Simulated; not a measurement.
**ZrS: what symmetry allows forces and stress to be**

```xyz
4
Lattice="3.7418 0.0000 0.0000 0.0000 3.7418 0.0000 0.0000 0.0000 6.2723" Properties=species:S:1:pos:R:3 pbc="T T T"
Zr    0.0000    1.8709    1.2813
Zr    1.8709    0.0000    4.9910
S     0.0000    1.8709    4.1370
S     1.8709    0.0000    2.1353
```

Level of theory: DFT PBE, scalar-relativistic, plane waves, PAW.

Settings: cutoff 420 eV, Γ-centred mesh 12×12×8 on the computed 4-atom cell, Gaussian smearing of 0.10 eV; no spin polarisation.

This distorted cell has space group P4/nmm, with 16 operations.

Task: Without a calculation: in which directions can each atom feel a force?

Result: A force must be left unchanged by every operation that keeps its atom in place, so it lies in the space that those operations leave fixed. Atoms that the group maps onto each other feel forces of one size.
```
atom site symmetry operations at the site equivalent to atom allowed force (Cartesian)
 Zr1            4mm                       8                   1   along (0.00, 0.00, 1.00)
 Zr2            4mm                       8                   1   along (0.00, 0.00, 1.00)
  S3            4mm                       8                   3   along (0.00, 0.00, 1.00)
  S4            4mm                       8                   3   along (0.00, 0.00, 1.00)
```

That leaves 2 independent force components of 12. A relaxation in this cell that keeps the symmetry moves the atoms in these directions alone.

Task: And the stress tensor?

Result: It must be invariant under the point group, which leaves 2 independent components: yz, xz, xy vanish; xx = yy.

Task: Do the computed values obey this?

Result: Yes. Forces (eV/Å):
```
Zr1  0.000  0.000  0.059
Zr2  0.000  0.000 -0.059
S3   0.000  0.000  0.610
S4   0.000  0.000 -0.610
```

Stress (GPa, compression positive, xx yy zz yz xz xy): -17.29 -17.29 -12.34 0.00 0.00 0.00. The program imposes the same operations on density, forces and stress, so this confirms the analysis and is no independent test of the calculation.

Cost: the PBE single point behind this (4 atoms in its input) took 8.1 s of wall time on one thread (processor not recorded). The program was a development build.
